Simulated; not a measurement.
Method: DFT PBE, scalar-relativistic, plane waves, PAW.

Cutoff 420 eV; k points 18×18×18 on the computed 2-atom cell (Γ-centred); Gaussian smearing, width 0.10 eV; no spin polarisation.

```xyz
2
Lattice="0.0000 3.9263 2.5965 1.3380 0.0000 2.5965 1.3380 3.9263 0.0000" Properties=species:S:1:pos:R:3 pbc="T T T"
B     1.3380    3.9263    0.1801
P     1.3380    3.9263    3.2821
```

Task: Is this geometry at equilibrium? Which atom feels the largest force?

Result: It isn't. Atom 2 (P) feels (0.00, 0.00, 15.19) eV/Å, 15.192 eV/Å in size, and symmetry-related atoms feel the same size.

Task: Give all forces and the stress.

Result:
| atom | Fx | Fy | Fz |
| --- | --- | --- | --- |
| B1 | 0.000 | 0.000 | -15.192 |
| P2 | 0.000 | 0.000 | 15.192 |
Stress (GPa, compression positive):
```
298.47   0.00   0.00
  0.00   0.82   0.00
  0.00   0.00  40.45
```

The cell holds layers, and where no dispersion correction was added their binding is poorly described. Some atoms are far too close here, so the PAW spheres overlap strongly and the numbers are rough.

This form isn't the usual stable structure of the compound.

Run time: the PBE single point behind this (2 atoms in its input) needed 76 s on one thread (processor not recorded). Launch command: `dft run input.yaml --threads 1 --pin off --max-ram 1331MiB --backend cpu --events-out ev --progress --plain --runs-dir out`. The program was a development build.
